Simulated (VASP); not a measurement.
Set up this calculation in VASP 6.6.1, as the native input.

- Task: relaxation of cell and atoms
- Functional: LDA
- Potentials or basis: VASP PAW LDA potentials, release 64 (Si, O)
- Cutoff: 600 eV
- k mesh: 6 × 6 × 4
- Occupations: gaussian, width 0.02 eV
- Spin: no spin polarisation
- Further INCAR settings: ALGO = Normal; EDIFF = 1e-07; IBRION = 2; EDIFFG = -0.005; NSW = 90; ISIF = 3

The structure of SiO2 lies in POSCAR:

```
SiO2
1.0
    5.0100000000      0.0000000000      0.0000000000
   -2.5050000000      4.3387872700      0.0000000000
    0.0000000000      0.0000000000      5.4700000000
Si O
3 6
Direct
    0.4666000000      0.0000000000      0.3333333300
    0.0000000000      0.4666000000      0.6666666700
    0.5334000000      0.5334000000      0.0000000000
    0.4275000000      0.1874000000      0.1287000000
    0.8126000000      0.2401000000      0.4620333300
    0.7599000000      0.5725000000      0.7953666700
    0.1874000000      0.4275000000      0.8713000000
    0.2401000000      0.8126000000      0.5379666700
    0.5725000000      0.7599000000      0.2046333300
```

These files were run (other wordings do the same):

INCAR

```
ALGO     = Normal         # electronic algorithm
EDIFF    = 1E-7           # SCF threshold, eV
EDIFFG   = -0.005         # ionic threshold
ENCUT    = 600            # plane-wave cutoff, eV
IBRION   = 2              # ionic algorithm
ISIF     = 3              # what is computed and relaxed
ISMEAR   = 0              # smearing method
LASPH    = T              # aspherical terms in the spheres
LCHARG   = F              # write CHGCAR
LREAL    = F              # projectors in reciprocal space
LWAVE    = F              # write WAVECAR
NELM     = 80             # most SCF steps
NSW      = 90             # ionic steps
PREC     = Accurate       # precision mode
SIGMA    = 0.02           # smearing width, eV
```

KPOINTS

```
k-points
0
Gamma
  6 6 4
```

Potentials or basis: VASP PAW LDA potentials, release 64 (Si, O).

Command:

```console
$ cat potpaw_LDA.64/Si/POTCAR potpaw_LDA.64/O/POTCAR > POTCAR
$ mpirun -np 1 vasp_std > vasp.out
```

Results of the run:

| Property | Result |
| --- | --- |
| Relaxed volume | 12.19 Å³/atom |
| Relaxed cell | a = 4.861 Å, b = 4.861 Å, c = 5.363 Å, α = 90.00°, β = 90.00°, γ = 120.00° |
| Space group after relaxing (to 0.05 Å) | P3_121 (No. 152) |
| Energy gained by relaxing | 192.7 meV/atom |
| Ionic steps | 66 |
| Pressure after relaxing | 0.0 GPa |
| Largest force after relaxing | 0.003 eV/Å |
| Band gap on the k mesh | 5.83 eV, indirect (least direct gap 6.12 eV) |

Wall time 40 min on 1 thread of Intel(R) Xeon(R) 6975P-C (Granite Rapids), on a shared host, peak memory 0.27 GiB.
